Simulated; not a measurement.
**Ga2AsP (R3m), generalised stacking fault**

The calculation used DFT PBEsol, scalar-relativistic, plane waves, PAW. The runs took a 420 eV cutoff, a Γ-centred 7×4×3 mesh and Gaussian smearing (0.05 eV). No spin polarisation. Energies are free energies at this smearing, counted from the undisturbed cell; pressure is positive in compression.

Reference structure (as given, not relaxed at this level; it stands at -0.4 GPa, and it needn't be the usual structure):

```xyz
12
Lattice="1.9651 -3.4037 0.0000 1.9651 -1.1346 -6.4173 9.8255 3.4037 0.0000" Properties=species:S:1:pos:R:3 pbc="T T T"
Ga    2.9030   -0.3559   -0.0471
Ga    6.8332   -0.3559   -0.0471
Ga   10.7634   -0.3559   -0.0471
Ga    2.9030   -2.6250   -3.1607
Ga    4.8681    0.7787   -3.1607
Ga    8.7983    0.7787   -3.1607
P     2.9030   -2.6250   -0.8018
P     4.8681    0.7787   -0.8018
P     8.7983    0.7787   -0.8018
As   10.7634    1.9133   -4.0121
As    4.8681   -1.4904   -4.0121
As    8.7983   -1.4904   -4.0121
```

The cut lies on the cell's a–b face, a (0 1 -1) plane (indices in the standard cell, whose axes needn't be the Cartesian ones shown) of area 25.61 Å², between layers 1.27 Å apart. Vector c is tilted by f times 1·a + 1·b (length 8.788 Å) with the atoms' Cartesian places fixed: one unrelaxed fault a cell.

```csv
f,γ (mJ/m²),"shear traction, the slope of γ along the slip (GPa)",gap on the mesh (eV)
0.0000,0,0.1,0.93
0.0833,1567,46.2,0.71
0.1667,6016,55.5,0.00
0.2500,6711,-29.6,0.00
0.3333,5656,11.4,0.00
0.4167,6066,-19.5,0.00
0.5000,3201,-39.7,0.00
0.5833,1790,-1.3,0.00
0.6667,2071,4.1,0.00
0.7500,2126,-3.7,0.00
0.8333,1582,-9.5,0.00
0.9167,722,-14.1,0.32
```

Where the gap reads zero the k-mesh, chosen for the insulator, is on the coarse side.

Cost: 12 runs of about 22 core-minutes in all, on Arm Neoverse V2 (shared hosts).